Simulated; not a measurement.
**HfPRu (P-62m): electronic heat capacity and spin susceptibility from the density of states**

Computed with DFT PBE, scalar-relativistic, plane waves, PAW.

Plane waves to 420 eV, a k mesh through Γ of 6×6×10 on the computed 9-atom cell and Gaussian smearing (0.10 eV); no spin polarisation.

Relaxed cell: P-62m, a = 6.436 Å, b = 6.436 Å, c = 3.789 Å, α = 90.00°, β = 90.00°, γ = 120.00°, 9 atoms in the primitive cell. Whether it is the stable form of this composition wasn't checked.

The density of states at the Fermi level is 6.556 states/eV in the cell of 9 atoms (3 formula units; both spins, tetrahedra on a 9×9×15 mesh).

Task: What Sommerfeld coefficient and Pauli susceptibility does this give?

Result: Per formula unit N(E_F) = 2.185 states/eV. γ = (π²/3) k_B² N(E_F) N_A = 2.357 mJ/(mol K²) per state/eV, so γ = 5.2 mJ/(mol K²), a mole of formula units. χ_P = μ_B² N(E_F) N_A = 3.23×10⁻⁵ emu/mol per state/eV gives 7.1×10⁻⁵ emu/mol. This is the bare band result: a measured γ of the same phase is as a rule larger by a factor 1 + λ from phonons and spin fluctuations, the spin part of χ is larger by the Stoner factor, and a measured χ also holds orbital and core terms. N(E_F) at one energy is sensitive to the mesh where the density of states has sharp peaks.

Spin-orbit coupling is left out, which matters for the bands of heavy elements.

Cost: 1 run of about 7 core-minutes, on Arm Neoverse V1 (shared hosts).